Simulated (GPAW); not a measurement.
SrSi:

```
Sr Si
1.0
     2.41500   -5.66500    0.00000
     2.41500    5.66500    0.00000
     0.00000    0.00000    4.04000
Sr Si
2 2
Direct
  0.36000 0.64000 0.25000
  0.64000 0.36000 0.75000
  0.06600 0.93400 0.25000
  0.93400 0.06600 0.75000
```

Base run:

```yaml
Program: GPAW 26.7.0
Functional: PBEsol
Potentials_or_basis: PAW data sets generated in the run's folder for this functional
Cutoff: 450 eV
Basis: pw
k_mesh: 5 × 5 × 5
Occupations: fermi-dirac, width 0.05 eV
Spin: no spin polarisation
```

Its results: band gap on the k mesh none (metal or under the smearing width); pressure -1.5 GPa; largest force 0.294 eV/Å.

Task: The run is repeated on the same cell with these changes: functional from PBEsol to LDA; potentials or basis from PAW data sets generated in the run's folder for this functional to the program's PAW data sets (release 1.2.1) made for this functional. What comes out?

Result: Band gap on the k mesh none (metal or under the smearing width); pressure -3.0 GPa; largest force 0.310 eV/Å.

Caveats: the cutoff is short for stress and forces, so pressures can be off by a GPa or more.

Not every run made on this cell is shown here.

Wall times with 4 atoms in the input: LDA single point, 15 s; PBEsol single point, 17 s. They ran on one thread of AMD EPYC 9R45 (Zen 5). This isn't a like-for-like benchmark. The hosts were shared with other jobs.
